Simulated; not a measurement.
# Pa (database structure): how the settings move a single-point run

Aim: see which settings change the result for Pa (database structure), by how much, and at what cost.

Program: an electronic-structure code. Level of theory: reference: DFT PBE, plane waves, PAW, scalar-relativistic, no spin polarisation. These are calculated values, not measurements.

2 further runs of the same task are left out: 1 for a known fault of the program, 1 that didn't finish.

### Step 1. The starting structure

It takes space group I4/mmm (No. 139, tetragonal). The conventional cell has a = 3.977 Å, b = 3.977 Å, c = 3.281 Å, α = 90.00°, β = 90.00°, γ = 90.00°. Pa (site symmetry 4/mmm) is surrounded by 10 Pa at 3.26 to 3.28 Å.

Structure file:

```cif
data_structure
_symmetry_space_group_name_H-M 'P 1'
_symmetry_Int_Tables_number 1
_cell_length_a 3.2557
_cell_length_b 3.2557
_cell_length_c 3.2557
_cell_angle_alpha 104.708
_cell_angle_beta 104.708
_cell_angle_gamma 119.487
_cell_volume 25.95
loop_
_atom_site_label
_atom_site_type_symbol
_atom_site_fract_x
_atom_site_fract_y
_atom_site_fract_z
_atom_site_occupancy
Pa1 Pa 0.00000 0.00000 0.00000 1
```

### Step 2. The reference run

input.yaml reads:

```yaml
crystal:
  lattice:
    - [-1.988516, 1.988516, 1.640462]
    - [1.988516, -1.988516, 1.640462]
    - [1.988516, 1.988516, -1.640462]
  atoms:
    - { symbol: Pa, position: [0.0, 0.0, 0.0] }
  symmetry: { tolerance: 0.0003 }
kpoints:
  mp_grid: { grid: [7, 7, 7], shift: [0, 0, 0] }
magnetization:
  spin_polarized: false
scf:
  occupations: { method: fermi_dirac }
hamiltonian:
  pseudopotentials: { kind: paw }
  xc: pbe
basis:
  ecutwfc: 420
output:
  forces: true
  stress: true
  eigenvalues: true
```

Command:

```bash
dft run input.yaml --threads 1 --pin off --max-ram 2560MiB --backend cpu --events-out ev --progress --plain --runs-dir out
```

Log, cut to the lines that bear on the results:

```text
Warning: RAYON_NUM_THREADS=1 ignored (pool sized by the plan → 1); use --threads N
band count auto-derived: 16 (N_el = 13.0; filled up to band 7; 11 by the electrons, moments and atoms)
[...]
Pseudopotentials: kind: paw
Pseudopotential: Pa, paw, valence charge 13, recommended cutoff 420 eV (normal), Pa.paw
Functional definition: PBE
[...]
Crystal: 1 atoms, lattice volume = 25.947 Å³
Basis set: ecut = 420 eV, 529 PW (Γ), exchange–correlation on 48×48×48 points (8 copies of the dense FFT grid, shifted against one another)
Bands: 16, of which v1, the nominal top of the filled ones, is band 7 counted from 1 (6 counted from 0)
Symmetry: 16 space group operations
Space group: I4/mmm (ITA 139), of the structure as read, at distance tolerance 8.9e-4 Å
k-points: 40 of 343
[...]
SCF iter   1: F=—  HF=-13647.841874 eV  |F-HF|=—  |Δ(HF+E_count)|=         —  Δρ=1.06e-2  dr2=1.05e-2  ethr=1.77e-3  ⟨swp⟩=5.8  Hψ=3663  notcnv=0
[...]
SCF iter   6: F=-13647.846794 eV  HF=-13647.846794 eV  |F-HF|=2.89e-10  |Δ(HF+E_count)|=   2.36e-8  Δρ=1.80e-6  dr2=3.32e-10  ethr=5.01e-10  ⟨swp⟩=2.4  Hψ=2119  notcnv=0
[...]
SCF converged after 6 iterations
Free energy (F): -13647.846794 eV
[...]
E sigma→0 (E₀):  -13647.802726 eV
Entropy (-TS):   -0.088136 eV (-88.136 meV/atom)
Fermi energy:    19.325601 eV
[...]
--- Forces (eV/Å), atoms counted from 1 ---
  atom   1  Pa    -0.00000000     0.00000000     0.00000000
[...]
--- Stress (GPa, compression-positive) ---
       -3.994286       0.000000       0.000000
        0.000000      -3.994286       0.000000
        0.000000       0.000000      -7.101773
  P = ⅓ Tr σ = -5.0301 GPa (-50.301 kbar)
--- Band table (eV; the first three rows and the last of 40) ---
  k-point 0: bands = ["-22.6264", "2.5351", "2.5351", "2.9174", "14.5804", "18.9614", "18.9614", "19.1751", "19.8525", "21.0377", "21.0377", "21.8880", "21.9582", "21.9740", "22.3336", "22.3336"]
[...]
```

It took 1.1 s on 1 thread of Arm Neoverse V1, shared host; peak memory 0.28 GiB.

### Step 3. Changed: mp_grid.shift [0.5, 0.5, 0.5], n_extra_bands 32, ecutrho_ratio 8

Edit input.yaml of step 2 so:

```diff
@@ -9,3 +9,3 @@
 kpoints:
-  mp_grid: { grid: [7, 7, 7], shift: [0, 0, 0] }
+  mp_grid: { grid: [7, 7, 7], shift: [0.5, 0.5, 0.5] }
 magnetization:
@@ -14,2 +14,3 @@
   occupations: { method: fermi_dirac }
+  n_extra_bands: 32
 hamiltonian:
@@ -19,2 +20,3 @@
   ecutwfc: 420
+  ecutrho_ratio: 8
 output:
```

Command:

```bash
dft run input.yaml --threads 1 --pin off --max-ram 2560MiB --backend cpu --events-out ev --progress --plain --runs-dir out
```

Log, cut to the lines that bear on the results:

```text
Warning: RAYON_NUM_THREADS=1 ignored (pool sized by the plan → 1); use --threads N
scf.n_extra_bands = 32 over 7 filled bands (N_el = 13.0): the run solves 39 bands
[...]
Pseudopotentials: kind: paw
Pseudopotential: Pa, paw, valence charge 13, recommended cutoff 420 eV (normal), Pa.paw
Functional definition: PBE
[...]
Crystal: 1 atoms, lattice volume = 25.947 Å³
Basis set: ecut = 420 eV, 529 PW (Γ), exchange–correlation on 64×64×64 points (8 copies of the dense FFT grid, shifted against one another)
Bands: 39, of which v1, the nominal top of the filled ones, is band 7 counted from 1 (6 counted from 0)
Symmetry: 16 space group operations
Space group: I4/mmm (ITA 139), of the structure as read, at distance tolerance 8.9e-4 Å
k-points: 40 of 343
[...]
SCF iter   1: F=—  HF=-13647.795192 eV  |F-HF|=—  |Δ(HF+E_count)|=         —  Δρ=1.04e-2  dr2=8.79e-3  ethr=1.77e-3  ⟨swp⟩=5.7  Hψ=7505  notcnv=0  defer=634
[...]
SCF iter   6: F=-13647.800945 eV  HF=-13647.800945 eV  |F-HF|=2.03e-9  |Δ(HF+E_count)|=   1.51e-9  Δρ=6.08e-6  dr2=7.28e-9  ethr=7.69e-10  ⟨swp⟩=10.1  Hψ=8774  notcnv=0
[...]
SCF converged after 6 iterations
Free energy (F): -13647.800945 eV
[...]
E sigma→0 (E₀):  -13647.754641 eV
Entropy (-TS):   -0.092608 eV (-92.608 meV/atom)
Fermi energy:    19.207916 eV
[...]
--- Forces (eV/Å), atoms counted from 1 ---
  atom   1  Pa     0.00000000     0.00000000     0.00000000
[...]
--- Stress (GPa, compression-positive) ---
       -1.059910       0.000000      -0.000000
        0.000000      -1.059910      -0.000000
        0.000000       0.000000      -8.638791
  P = ⅓ Tr σ = -3.5862 GPa (-35.862 kbar)
--- Band table (eV; the first three rows and the last of 40) ---
[...]
```

It took 1.9 s on 1 thread of Arm Neoverse V1, shared host; peak memory 0.31 GiB.

Changing the k-point mesh, band count and numerical grids moves the energy by +45.8 meV/atom, and the pressure goes from -5.0 to -3.6 GPa. Of the settings changed, the mesh is the one that moves energies this far. Cost: 1.9 s against 1.1 s.

### Step 4. Variant: lower_state_search full

Edit input.yaml of step 2 so:

```diff
@@ -14,2 +14,3 @@
   occupations: { method: fermi_dirac }
+  lower_state_search: full
 hamiltonian:
```

Command:

```bash
dft run input.yaml --threads 1 --pin off --max-ram 2560MiB --backend cpu --events-out ev --progress --plain --runs-dir out
```

Log, cut to the lines that bear on the results:

```text
Warning: RAYON_NUM_THREADS=1 ignored (pool sized by the plan → 1); use --threads N
band count auto-derived: 16 (N_el = 13.0; filled up to band 7; 11 by the electrons, moments and atoms)
the run goes by scf.lower_state_search full: where its kind and settings allow, a search for a lower-energy state can add stability tests and further SCF calculations, which can take many times as long as the SCF (see the manual's entry of the key); standard usually adds fewer, off none
[...]
Pseudopotentials: kind: paw
Pseudopotential: Pa, paw, valence charge 13, recommended cutoff 420 eV (normal), Pa.paw
Functional definition: PBE
[...]
Crystal: 1 atoms, lattice volume = 25.947 Å³
Basis set: ecut = 420 eV, 529 PW (Γ), exchange–correlation on 48×48×48 points (8 copies of the dense FFT grid, shifted against one another)
Bands: 16, of which v1, the nominal top of the filled ones, is band 7 counted from 1 (6 counted from 0)
[...]
an SCF from the run's close, with 15 of the crystal's symmetry operations given up (172 k-points in place of 40), reached no lower state that the run goes on to. This is no proof of a minimum
SCF converged after 6 iterations
Free energy (F): -13647.846794 eV
[...]
E sigma→0 (E₀):  -13647.802726 eV
Entropy (-TS):   -0.088136 eV (-88.136 meV/atom)
Fermi energy:    19.325601 eV
[...]
--- Forces (eV/Å), atoms counted from 1 ---
  atom   1  Pa    -0.00000000     0.00000000     0.00000000
[...]
--- Stress (GPa, compression-positive) ---
       -3.994286      -0.000000       0.000000
       -0.000000      -3.994286       0.000000
        0.000000      -0.000000      -7.101773
  P = ⅓ Tr σ = -5.0301 GPa (-50.301 kbar)
--- Band table (eV; the first three rows and the last of 40) ---
  k-point 0: bands = ["-22.6264", "2.5351", "2.5351", "2.9174", "14.5804", "18.9614", "18.9614", "19.1751", "19.8525", "21.0377", "21.0377", "21.8880", "21.9582", "21.9740", "22.3336", "22.3336"]
[...]
```

Run time: 24 s. Hardware: 1 thread of Arm Neoverse V1, shared host; peak memory 0.39 GiB.

The changed input (search for lower states) leaves the energy the same to the digits printed. Cost: 12 SCF cycles against 6, 24 s against 1.1 s.

### Step 5. Side by side

| run | ending | energy change | pressure (GPa) | gap (eV) | force (eV/Å) | cycles | time |
| --- | --- | --- | --- | --- | --- | --- | --- |
| reference | converged | 0 | -5.0 | 0.00 | 0.00 | 6 | 1.1 s |
| 1: mp_grid.shift [0.5, 0.5, 0.5], n_extra_bands 32, ecutrho_ratio 8 | converged | +45.8 meV/atom | -3.6 | 0.00 | 0.00 | 6 | 1.9 s |
| 2: lower_state_search full | converged | 0.0 meV/atom | -5.0 | 0.00 | 0.00 | 12 | 24 s |

Residual by cycle in the longest SCF loop of each run; runs are numbered as in the table. The quantity is the density residual dr2, in eV.

```
cycle  reference    run 1    run 2
    1     0.0105  0.00879   0.0105
    2    0.00324  0.00292  0.00324
    3     9.5e-5   5.4e-5   9.5e-5
    4     5.2e-6   4.0e-6   5.2e-6
    5     6.5e-8   1.9e-7   6.5e-8
    6    3.3e-10   7.3e-9  3.3e-10
```

Of the converged runs whose energies compare with the reference's, «mp_grid.shift [0.5, 0.5, 0.5], n_extra_bands 32, ecutrho_ratio 8» moves the energy most (+45.8 meV/atom) and «lower_state_search full» least (0.0 meV/atom). The pressure spans -5.0 to -3.6 GPa over the reference and the converged variants. Of the variants the dearest is «lower_state_search full» (24 s), the cheapest «mp_grid.shift [0.5, 0.5, 0.5], n_extra_bands 32, ecutrho_ratio 8» (1.9 s), on a shared host.

Caveats on the reference run: it is run without spin, though an odd electron count or open d shells could carry moments; its mesh is coarse for a cell with so small a gap or none.
